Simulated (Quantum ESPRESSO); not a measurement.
## InP under changes of volume

One of the cells (25.728 Å³/atom); the others are scaled copies at fixed shape and fractional positions:

```
CELL_PARAMETERS angstrom
4.16811 0.00000 0.00000
-2.08406 3.60969 0.00000
0.00000 0.00000 6.83999
ATOMIC_POSITIONS crystal
In 0.33333 0.66667 0.00020
In 0.66667 0.33333 0.50020
P 0.33333 0.66667 0.37480
P 0.66667 0.33333 0.87480
```

Measurements of this composition are mostly on another form, of space group No. 216.

* Program: Quantum ESPRESSO 7.5
* Functional: r2SCAN
* Potentials or basis: SG15 PBE 1.2
* Cutoff: 952 eV
* Density cutoff: 3810 eV
* k mesh: 5 × 5 × 3
* Occupations: fermi-dirac, width 0.05 eV
* Spin: no spin polarisation

| volume (Å³/atom) | energy over the lowest point (meV/atom) | pressure (GPa) | gap on the mesh (eV) |
| --- | --- | --- | --- |
| 24.184 | 11.25 | 3.3 | 1.07 |
| 24.699 | 3.04 | 1.6 | 0.94 |
| 25.213 | 0.00 | 0.1 | 0.82 |
| 25.728 | 1.56 | -1.2 | 0.69 |
| 26.242 | ? | ? | ? |
| 26.757 | 16.62 | -3.5 | 0.45 |
| 27.272 | 29.28 | -4.5 | 0.34 |

Problem. What does the run at 26.242 Å³/atom give?

Solution. Energy over the lowest point 7.25 meV/atom; pressure -2.4 GPa; gap on the mesh 0.57 eV.

Worked out: A Birch-Murnaghan fit of order 3 (a polynomial in V^(-2/3)) to the other rows has its minimum at 25.29 Å³/atom with B0 = V·E''(V) = 69 GPa and B' = 4.5 at fixed shape and positions, which overstates the stiffness. It gives 7.24 meV/atom at 26.242 Å³/atom, against the run's 7.25, and -dE/dV = -2.4 GPa, against -2.4. A straight line through the other rows of the gap, of slope -6.1 eV per unit of ln V (its deformation potential), gives 0.57 eV, against the run's 0.57.

Energies are extrapolated to zero smearing.

Caveats: the potentials were made for another functional, which shifts forces and pressure; spin-orbit coupling is left out, which moves the levels of the heavy elements.

Timing: 7 timed runs behind this (r2SCAN single point; inputs of 4 atoms) needed 2 to 2.1 min of wall time each (median 2 min), on 4 MPI ranks of Arm Neoverse V1. Launch command: `OMP_NUM_THREADS=1 mpirun -n 4 pw.x -nk 2 -in pw.in > pw.out`. The hosts were shared with other jobs.
